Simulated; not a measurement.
The system is TiSe.

```
Se Ti
1.0
     3.55900    0.00000    0.00000
    -1.77950    3.08218    0.00000
     0.00000    0.00000    6.22000
Se Ti
2 2
Cartesian
  1.7339 1.0438 4.6463
  0.0132 2.0339 1.5431
  0.0049 -0.0145 3.1325
  -0.0560 0.0188 -0.0079
```

The cell isn't the ideal one: atoms moved at random, drawn with an rms of 0.05 Å.

Below is the output of the program for this cell. Logs are shortened: lines on timing, memory, paths and dates and some standing lists are left out, and cuts for length are marked.

```text
Warning: RAYON_NUM_THREADS=2 ignored (pool sized by the plan → 2); use --threads N
Se: projections on atomic orbitals take those of the free atom 1s2 2s2 2p6 3s2 3p6 3d10 4s2 4p4, of charge +0.00 (hamiltonian.pseudopotentials.projection_atoms)
Ti: projections on atomic orbitals take those of the free atom 1s2 2s2 2p6 3s2 3p6 3d2 4s2, of charge +0.00 (hamiltonian.pseudopotentials.projection_atoms)
LAPW: plane waves up to 8.560 Å⁻¹, error target 1.0e-3 eV per atom; small_component_spin mean_spin; Ti in spheres of 1.273 Å, 12 of its electrons in bands, Dirac shells []; Se in spheres of 1.255 Å, 24 of its electrons in bands, Dirac shells [] (how accurate: hamiltonian.pseudopotentials.lapw.basis_error, Limitations)
Engine: dft, x86_64-unknown-linux-gnu
Pseudopotentials: kind: all_electron
Pseudopotential: Se, LAPW, valence charge 24, lapw/all_electron/scalar/gaussian/Se, Koelling and Harmon's equation, gaussian nucleus
Pseudopotential: Ti, LAPW, valence charge 12, lapw/all_electron/scalar/gaussian/Ti, Koelling and Harmon's equation, gaussian nucleus
Functional definition: PBE
  parameter kappa = 0.804
  parameter beta = 0.06672455060314922
  exchange = pbe_x(kappa = kappa, mu = beta*pi^2/3)
  correlation = pbe_c(beta = beta)
Crystal: 4 atoms, lattice volume = 68.230 Å³
Basis set: ecut = 279.20363951092355 eV, 713 PW (Γ), exchange–correlation at level 2
Bands: 44, of which v1, the nominal top of the filled ones, is band 36 counted from 1 (35 counted from 0)
Symmetry: 1 space group operations
[... 33 lines left out ...]
  E_kinetic    = 182309.274730
  E_xc         = -7093.964043
  E_electrostatic = -353937.392435  (all electrons and nuclei)
  E_smearing   = -0.034053  (= −TS)
  E_closure    = 0.000000  (closes the sum)
  E_atoms      = -178697.586115  (free atoms, spherical and without spin; not in F)
  Σ components = -178722.115802   (vs F -178722.115802, Δ=0.00e0)
  Basis errors (estimates in eV, not in F): energy 3.1e-4 per atom: plane waves 2.7e-4 (1.5e-4 summed), levels above the bands 1.0e-30, relativity 3.4e-8, radial functions 4.5e-5, core shells 9.8e-7; eigenvalues (radial functions only) 6.8e-7; not estimated: angular momenta, meshes, grids; target (lapw.basis_error) 1.0e-3; muffin-tin radii Ti 1.273 Å, Se 1.255 Å
--- Forces (eV/Å), atoms counted from 1 ---
  atom   1  Se     0.22770787    -0.15466483     0.21985519
  atom   2  Se    -0.31652154     0.19060312     0.11965568
  atom   3  Ti    -0.25471739     0.14719363    -0.37456844
  atom   4  Ti     0.34352898    -0.18313041     0.03505579
  max |Σ_I F_I| component: 2.09e-6 eV/Å
--- Stress (GPa, compression-positive) ---
        0.814436       0.990595       0.097443
        0.990595       2.064734      -0.064583
        0.097443      -0.064583      11.507473
  P = ⅓ Tr σ = 4.7955 GPa (47.955 kbar)
--- Band table (eV; the first three rows and the last of 203) ---
  k-point 0: bands = ["-193.8806", "-193.8389", "-133.3541", "-133.3465", "-133.3458", "-133.3133", "-133.3049", "-133.3026", "-42.0044", "-41.9829", "-33.5771", "-33.5767", "-33.5679", "-33.5658", "-33.5650", "-33.5342", "-33.5341", "-33.5265", "-33.5218", "-33.5212", "-18.3987", "-18.3151", "-18.3107", "-18.2899", "-18.2876", "-18.1635", "-0.4984", "0.9021", "7.7302", "11.1012", "11.1907", "13.0029", "13.5052", "13.6184", "13.7087", "14.9166", "14.9222", "14.9517", "14.9573", "16.5361", "16.5645", "17.7057", "18.6853", "18.7448"]
  k-point 1: bands = ["-193.8806", "-193.8389", "-133.3541", "-133.3465", "-133.3458", "-133.3133", "-133.3049", "-133.3026", "-42.0026", "-41.9848", "-33.5771", "-33.5767", "-33.5679", "-33.5658", "-33.5650", "-33.5342", "-33.5341", "-33.5265", "-33.5218", "-33.5212", "-18.3771", "-18.3127", "-18.3084", "-18.2922", "-18.2898", "-18.1859", "-0.3909", "0.7306", "8.1050", "11.2341", "11.3191", "11.9402", "13.0532", "13.1286", "14.2148", "15.0117", "15.0240", "15.4895", "15.5220", "16.5179", "16.5422", "17.0254", "18.9260", "19.1109"]
  k-point 2: bands = ["-193.8806", "-193.8389", "-133.3541", "-133.3465", "-133.3458", "-133.3133", "-133.3049", "-133.3026", "-41.9982", "-41.9891", "-33.5771", "-33.5767", "-33.5679", "-33.5658", "-33.5650", "-33.5342", "-33.5341", "-33.5265", "-33.5218", "-33.5212", "-18.3223", "-18.3067", "-18.3015", "-18.2982", "-18.2954", "-18.2434", "-0.0918", "0.3338", "9.1000", "10.4665", "11.6237", "11.7050", "12.2624", "12.3441", "15.0258", "15.2772", "15.3086", "15.6028", "15.6513", "15.9997", "17.1369", "17.2183", "18.1670", "18.2816"]
  k-point 202: bands = ["-193.8806", "-193.8389", "-133.3541", "-133.3465", "-133.3458", "-133.3133", "-133.3049", "-133.3026", "-41.9959", "-41.9788", "-33.5773", "-33.5766", "-33.5673", "-33.5648", "-33.5638", "-33.5344", "-33.5340", "-33.5259", "-33.5210", "-33.5200", "-18.3964", "-18.3648", "-18.3529", "-18.3336", "-18.3130", "-18.1724", "0.8356", "1.1035", "8.5352", "9.1830", "10.1655", "10.8126", "10.9291", "11.3054", "14.1476", "15.0939", "15.8690", "16.4341", "16.6187", "16.6659", "17.1565", "17.6862", "18.1957", "18.6397"]
--- Löwdin populations: 4 sites ---
  site symbol       q [e]
     0     Se     34.2484
     1     Se     34.2680
     2     Ti     21.5855
     3     Ti     21.5829
  spilling = 0.002814 (of n_electrons = 112.000000)
```

Write the input and the command behind it.

Single point with PBE, no spin polarisation. The files as run (others can give the same):

input.yaml
```yaml
crystal:
  lattice:
    - [3.559, 0.0, 0.0]
    - [-1.7795, 3.0821844121, 0.0]
    - [0.0, 0.0, 6.22]
  atoms:
    - { symbol: Se, position: [0.656519, 0.338641, 0.746998] }
    - { symbol: Se, position: [0.33367, 0.659905, 0.248084] }
    - { symbol: Ti, position: [-0.000985, -0.004712, 0.503616] }
    - { symbol: Ti, position: [-0.012692, 0.006095, -0.001275] }
kpoints:
  mp_grid: { grid: [9, 9, 5] }
scf:
  occupations: { method: fermi_dirac, width: 0.05 }
hamiltonian:
  xc: pbe
  pseudopotentials: { kind: all_electron, lapw: { basis_error: 0.001 } }
output:
  forces: true
  stress: true
  eigenvalues: true
  populations: true
```

Potentials or basis: all-electron LAPW, scalar-relativistic.
Command:
```console
$ dft run input.yaml --threads 2 --pin off --max-ram 6144MiB --backend cpu --events-out ev --progress --plain --runs-dir out
```

The PBE single point behind this (4 atoms in its input) needed 4.5 min of wall time on 2 threads of Intel Xeon at 2.5 GHz (Skylake/Cascade Lake), with a peak memory of 1.2 GiB. The host was shared with other jobs. The program was a development build.
